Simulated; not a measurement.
BaO:

```
Ba O
1.0
     0.00000    2.75000    2.75000
     2.75000    0.00000    2.75000
     2.75000    2.75000    0.00000
Ba O
1 1
Cartesian
  0.0000 0.0000 0.0000
  2.7500 2.7500 2.7500
```

* Program: an electronic-structure code
* Task: relaxation of cell and atoms
* Functional: PBE
* Potentials or basis: built-in PAW
* Cutoff: 420 eV (not typed: the program's choice for these potentials)
* k mesh: 8 × 8 × 8
* Occupations: fermi-dirac, width 0.05 eV
* Spin: no spin polarisation

At the start: volume 20.80 Å³/atom.

Question: How do energy, volume and symmetry change on relaxing?

Answer: It ends after 6 steps and the volume is 21.64 Å³/atom (+4.1 %); space group Fm-3m (No. 225, to 0.05 Å).

Step by step:
```
step  energy change (eV)  largest force (eV/Å)  volume (Å³)
   1              0.0000                0.0000        41.59
   2             -0.0113                0.0000        43.38
   3             -0.0118                0.0000        43.21
   4             -0.0154                0.0000        43.21
   5             -0.0153                0.0000        43.28
   6             -0.0154                0.0000        43.28
```

Final structure:
```yaml
crystal:
  lattice:
    - [0.00000, 2.78666, 2.78666]
    - [2.78666, 0.00000, 2.78666]
    - [2.78666, 2.78666, 0.00000]
  atoms:
    - { symbol: Ba, position: [0.00000, 0.00000, 0.00000] }
    - { symbol: O, position: [0.50000, 0.50000, 0.50000] }
```

Caveat: the plane-wave basis is chosen anew once the cell has moved, so the energies of steps on either side of that aren't comparable.

Timing: the PBE cell relaxation behind this (2 atoms in its input) took 4.4 s of wall time on 2 threads of Arm Neoverse V2, with a peak memory of 0.31 GiB. Launch command: `dft run input.yaml --threads 2 --pin off --max-ram 5632MiB --backend cpu --events-out ev --progress --plain --runs-dir out`. The host was shared with other jobs. The program was a development build.
